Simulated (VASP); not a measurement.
# ZnO (P1) in VASP: notebook, part 2 of 2

VASP 6.6.1. The steps go on from the part before.

## (3) Single point, PBE+D3(BJ) (dynamics (nvt langevin) at 1200 K, volume x 1.04, from the last frame before)

File INCAR:

```
PREC = Accurate ; ENCUT = 520
EDIFF = 1E-6 ; ISMEAR = -1
SIGMA = 0.1034 ; LREAL = Auto
LASPH = True ; NELM = 80
ALGO = Normal ; ISIF = 2
LWAVE = False ; LCHARG = False
GGA = PE ; IVDW = 12
NBANDS = 86
```

File KPOINTS:

```
Automatic mesh
0
Gamma
  2 2 2
  0.5 0.5 0.5
```

File POSCAR:

```
ZnO
1.0
    0.0000000000      4.3959811267     -4.3959811267
   -4.3959811267      0.0000000000     -4.3959811267
   -4.3959811267      4.3959811267      0.0000000000
Zn O
8 8
Direct
    0.5528087883      0.5403753864     -0.0881748554
    0.0167828291      0.5047949334     -0.0280763262
    0.4876347141      0.0772228065      0.0042845953
   -0.0441656810      0.0177306266     -0.0176396344
    0.5246734309      0.5794025103      0.4271448047
    0.0485852859      0.5094480471      0.5144442014
    0.5029990885     -0.0148245632      0.5581326283
   -0.0238448476      0.0154981330      0.5164927771
    0.8339616105      0.7443925271      0.1541898112
    0.2563845175      0.8195862075      0.2116277284
    0.7020081322      0.2315181687      0.3407283737
    0.2469230346      0.2599174034      0.2703796868
    0.7830878707      0.7605702581      0.7315983411
    0.2837879563      0.7404364137      0.7154479078
    0.7090321615      0.2940767858      0.7520323461
    0.1874548539      0.2311179167      0.8215804154
```

Potentials or basis: VASP PAW PBE potentials, release 64 (Zn, O).

Command:

```sh
> cat potpaw_PBE.64/Zn/POTCAR potpaw_PBE.64/O/POTCAR > POTCAR
> mpirun -np 1 vasp_std > vasp.out
```

OUTCAR:

```text
PREC = Accurate
   ENCUT = 520
   EDIFF = 1E-6
   ISMEAR = -1
   LREAL = Auto
   LASPH = True
   NELM = 80
   ISIF = 2
   GGA = PE
   IVDW = 12
 IVDW          = 12

 ion  position               nearest neighbor table
   1  0.553  0.540  0.912-  15 1.83  13 2.00  14 2.07   7 2.51   6 2.81   3 2.84   4 2.93   2 2.98
                             5 2.99
   2  0.017  0.505  0.972-   9 1.87  16 1.92  13 2.09  14 2.21  12 2.34   6 2.74   3 2.82   5 2.97
                             1 2.98   8 3.01
   3  0.488  0.077  0.004-  15 1.94  12 1.99  10 2.16  16 2.22   9 2.33   4 2.68   2 2.82   1 2.84
                             5 2.88
   4  0.956  0.018  0.982-   9 1.81  16 1.99  15 2.11  10 2.38  14 2.42   3 2.68   8 2.84   1 2.93

   5  0.525  0.579  0.427-  14 2.02  11 2.09  10 2.13   9 2.14  15 2.29   3 2.88   7 2.94   6 2.95
                             2 2.97   1 2.99
   6  0.049  0.509  0.514-  16 2.06  13 2.07  12 2.19  10 2.32  15 2.48   2 2.74   1 2.81   5 2.95
                             8 2.95
   7  0.503  0.985  0.558-  11 1.96  13 2.02  14 2.09  16 2.27  12 2.39   1 2.51   8 2.92   5 2.94

   8  0.976  0.015  0.516-  13 1.98  11 2.00  10 2.24  14 2.26  15 2.26  12 2.27   4 2.84   7 2.92
[... 221 lines left out ...]
      1     -16.5462      2.00000
      2     -16.0515      2.00000
      3     -15.5800      2.00000
      4     -15.3944      2.00000
      5     -15.2349      2.00000
      6     -14.4644      2.00000
[... 1381 lines left out ...]
     83      10.4323      0.00000
     84      10.6810      0.00000
 [bands above 84 left out]

------------------------ aborting loop because EDIFF is reached ----------------------------------------

 Edisp (eV)   -4.01440

 E8    (eV) :    -1.5091

  FORCE on cell =-STRESS in cart. coord.  units (eV):
  Direction    XX          YY          ZZ          XY          YZ          ZX
  --------------------------------------------------------------------------------------
  -------------------------------------------------------------------------------------
  Total       2.82116     2.70890     2.86898     0.99351     1.94756     1.51264
  in kB      26.60367    25.54503    27.05457     9.36888    18.36557    14.26423
  external pressure =       26.40 kB  Pullay stress =        0.00 kB

 VOLUME and BASIS-vectors are now :
 -----------------------------------------------------------------------------
  energy-cutoff  :      520.00
  volume of cell :      169.90
      direct lattice vectors                 reciprocal lattice vectors
     0.000000000  4.395981127 -4.395981127     0.113740252  0.113740252 -0.113740252
    -4.395981127  0.000000000 -4.395981127    -0.113740252 -0.113740252 -0.113740252
    -4.395981127  4.395981127  0.000000000    -0.113740252  0.113740252  0.113740252

 POSITION                                       TOTAL-FORCE (eV/Angst)
 -----------------------------------------------------------------------------------
     -6.38385      6.43850     -4.80562        -3.246666      0.707440      1.373020
     -6.49163      4.34634     -2.29285        -0.070140      1.386384      0.104253
     -0.35830      2.16247     -2.48310         0.046575     -0.279672      2.087030
     -4.39638      8.52027     -4.27977        -0.766218      1.570775     -2.178501
     -4.42476      4.18417     -4.85350         0.958556     -0.331903      0.240334
     -4.50101      2.47507     -2.45310         2.012551     -0.725797     -0.955273
[... 8 lines left out ...]
     -4.59868      6.42281     -4.40965         2.114478      0.514066     -0.338708
     -4.62764      4.43570     -1.84004         0.795425     -0.927350     -0.546408
 -----------------------------------------------------------------------------------
    total drift:                                0.008121     -0.006462     -0.009921

  FREE ENERGIE OF THE ION-ELECTRON SYSTEM (eV)
  ---------------------------------------------------
  free  energy   TOTEN  =       -69.7198724701 eV

  energy  without entropy=      -69.7192431835  energy(sigma->0) =      -69.71955783
```

stdout:

```text
POSCAR found type information on POSCAR ZnO
 POSCAR found :  2 types and      16 ions
 scaLAPACK will be used
 LDA part: xc-table for (Slater+PW92), standard interpolation
 POSCAR, INCAR and KPOINTS ok, starting setup
 FFT: planning ... GRIDC
 FFT: planning ... GRID_SOFT
 FFT: planning ... GRID
 WAVECAR not read
 entering main loop
```

Wall time 12 min (1 thread of Intel Xeon 6975P-C, shared host); peak memory 0.4 GiB.

What came out:

```yaml
Free_energy: -69.7199 eV
Pressure: 2.6 GPa
Largest_force: 3.595 eV/Å
Band_gap_on_the_k_mesh: 1.57 eV, indirect (least direct gap 1.68 eV)
Dispersion_energy_per_atom: -0.251 eV
```

Forces on the atoms (eV/Å):
```
Zn  -3.247  0.707  1.373
Zn  -0.070  1.386  0.104
Zn   0.047 -0.280  2.087
Zn  -0.766  1.571 -2.179
Zn   0.959 -0.332  0.240
Zn   2.013 -0.726 -0.955
Zn  -0.729 -2.118 -0.545
Zn   0.639 -0.272 -2.136
O   -1.810  0.137  2.441
O    0.662  1.423  0.928
O    0.028 -1.040 -0.836
O   -0.884  0.321  0.243
O    0.557 -0.050  0.876
O   -0.308 -0.315 -0.756
O    2.114  0.514 -0.339
O    0.795 -0.927 -0.546
```

Levels at points of the mesh, in eV from the valence-band top:
```csv
k point,band 69,band 70,band 71,band 72,band 73,band 74,band 75,band 76
"(0.25, 0.25, 0.25)",-0.55,-0.36,-0.28,-0.09,1.59,4.16,4.34,4.65
```

Caveat: the k points lie up to 0.62 Å⁻¹ apart; forces of over 1 eV/Å act on the atoms, so gaps and moduli don't describe the material at rest. A k mesh can miss the band edges.

## (4) Single point, PBE+D3(BJ) (dynamics (nvt langevin) at 1200 K, volume x 1.04, from the last frame before)

File INCAR:

```
SYSTEM = ZnO
PREC = Accurate
ENCUT = 520
EDIFF = 1E-6
ISMEAR = -1
SIGMA = 0.1034
LREAL = Auto
LASPH = .True.
NELM = 60
ALGO = Normal
ISIF = 2
LWAVE = .False.
LCHARG = .True.
GGA = PE
IVDW = 12
LELF = .True.
LVHAR = .True.
NBANDS = 86
```

KPOINTS is that of step 3.

File POSCAR:

```
ZnO
1.0
    0.0000000000      4.3959811267     -4.3959811267
   -4.3959811267      0.0000000000     -4.3959811267
   -4.3959811267      4.3959811267      0.0000000000
Zn O
8 8
Direct
    0.5327955086      0.5295323007     -0.0723417574
    0.0403872298      0.5212261914     -0.0219155854
    0.4696127987      0.0436485040      0.0157239074
   -0.0013288274      0.0004553022     -0.0127560830
    0.5303427000      0.5786811696      0.4152375653
    0.0736062077      0.5247821666      0.4587611825
    0.5232636205      0.0253124381      0.5273480329
   -0.0010565332      0.0423239988      0.4562477504
    0.7808353587      0.7879866633      0.2491893092
    0.3276303875      0.7134964663      0.1655498463
    0.7578318478      0.2509240755      0.2681857510
    0.2363367744      0.2908131230      0.2337487288
    0.8206642376      0.7022171868      0.7278446854
    0.2941556078      0.7700655218      0.6635818981
    0.7673768160      0.1780094085      0.7881669416
    0.2151237625      0.2319400313      0.7770708976
```

Command:

```sh
> cat potpaw_PBE.64/Zn/POTCAR potpaw_PBE.64/O/POTCAR > POTCAR
> mpirun -np 1 vasp_std > vasp.out
```

Wall time 12 min (1 thread of Intel Xeon 6975P-C, shared host); peak memory 0.42 GiB.

The run converged. Its results:

| Quantity | Value |
| --- | --- |
| Free energy | -71.0353 eV |
| Pressure | -0.2 GPa |
| Largest force | 2.461 eV/Å |
| Band gap on the k mesh | 1.56 eV, indirect (least direct gap 1.61 eV) |
| Dispersion energy per atom | -0.251 eV |

Forces on the atoms (eV/Å):
```
Zn   2.093  0.504 -0.098
Zn   0.156 -1.261  0.096
Zn   0.707 -0.066 -0.237
Zn  -0.254  0.371 -0.864
Zn   0.953  0.697 -0.011
Zn  -0.186 -0.149  0.894
Zn   0.516 -0.204  0.266
Zn  -1.099  1.778  0.232
O    0.492  0.268  1.522
O   -2.318  0.172 -0.810
O   -0.668 -0.723 -0.027
O    0.435  0.031  0.269
O   -0.546 -0.318 -0.317
O   -0.286  0.236  0.439
O   -0.622 -2.167 -0.396
O    0.626  0.830 -0.959
```

Stress tensor (GPa, compression positive):
```
-1.83  0.60 -1.44
 0.60  0.53  1.03
-1.44  1.03  0.77
```

Levels at points of the mesh, in eV from the valence-band top:
```
           k point  band 68  band 69  band 70  band 71  band 72  band 73  band 74  band 75  band 76  band 77
(0.25, 0.25, 0.25)    -0.71    -0.62    -0.45    -0.31    -0.04     1.58     4.29     4.49     4.76     5.00
```

Caveat: the k points lie up to 0.62 Å⁻¹ apart; forces of over 1 eV/Å act on the atoms, so gaps and moduli don't describe the material at rest. A k mesh can miss the band edges.
